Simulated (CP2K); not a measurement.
Runs of CP2K 2026.2 on Hf. It takes space group P6_3/mmc (No. 194, hexagonal). The conventional cell has a = 3.197 Å, b = 3.197 Å, c = 5.058 Å, α = 90.00°, β = 90.00°, γ = 120.00°. Hf (site symmetry -6m2) is surrounded by 12 Hf at 3.13 to 3.20 Å. 

```csv
task,level,potentials or basis,cell,smearing,EPS_DEFAULT,NGRIDS,basis sets,potentials,points a segment of the path (NPOINTS),gap on the mesh (eV),pressure (GPa)
band structure,PBEsol,POTENTIAL_UZH Hf GTH-PBE-q12; TZVP-MOLOPT-PBE-GTH basis,as given,fermi-dirac 0.1 eV,1.0E-10,4,Hf TZVP-MOLOPT-PBE-GTH-q12,Hf GTH-PBE-q12 of POTENTIAL_UZH,10,none,-2.7
band structure,LDA,GTH_POTENTIALS Hf GTH-PADE-q12; TZVP-MOLOPT-PBE-GTH basis,as given,fermi-dirac 0.05 eV,1.0E-9,4,Hf TZVP-MOLOPT-PBE-GTH-q12,Hf GTH-PADE-q12 of GTH_POTENTIALS,6,none,-32.3
band structure,r2SCAN,POTENTIAL_UZH Hf GTH-SCAN-q12; TZVP-MOLOPT-SCAN-GTH basis,as given,fermi-dirac 0.05 eV,1.0E-10,5,Hf TZVP-MOLOPT-SCAN-GTH-q12,Hf GTH-SCAN-q12 of POTENTIAL_UZH,10,none,-3.5
single point,PBEsol,POTENTIAL_UZH Hf GTH-PBE-q12; TZVP-MOLOPT-PBE-GTH basis,as given,fermi-dirac 0.05 eV,1.0E-10,5,Hf TZVP-MOLOPT-PBE-GTH-q12,Hf GTH-PBE-q12 of POTENTIAL_UZH,-,none,(a)
single point,PBEsol,POTENTIAL_UZH Hf GTH-PBE-q12; TZVP-MOLOPT-PBE-GTH basis,"atoms moved at random, drawn with an rms of 0.05 Å",fermi-dirac 0.05 eV,1.0E-10,4,Hf TZVP-MOLOPT-PBE-GTH-q12,Hf GTH-PBE-q12 of POTENTIAL_UZH,-,none,-2.8
```

Alike in all rows: no spin polarisation; k mesh 10 × 10 × 5.

Q: Fill in the values left out.

A: (a) -2.9.

Caveats: the basis of atomic orbitals isn't converged, which shifts pressures, moduli and gaps; the potentials were made for another functional, which shifts forces and pressure (some runs); spin-orbit coupling is left out, which moves the levels of the heavy elements (some runs); the pressure on the cell as given is tens of GPa (some runs).

A k mesh can miss the band edges, and the runs leave out spin-orbit coupling on Hf.

A gap of «none» marks a metal or a gap under the smearing width.

Wall times with 2 atoms in the input: LDA band structure, 48 s; PBEsol band structure, 57 s; PBEsol single point (2 runs), 62 s to 1.8 min each; r2SCAN band structure, 2.1 min. They ran on one thread of Arm Neoverse V2. Launch command of the longest: `OMP_NUM_THREADS=1 cp2k.psmp -i hf_bands.inp -o hf_bands.out`. This isn't a like-for-like benchmark. The hosts were shared with other jobs, which can slow a run.
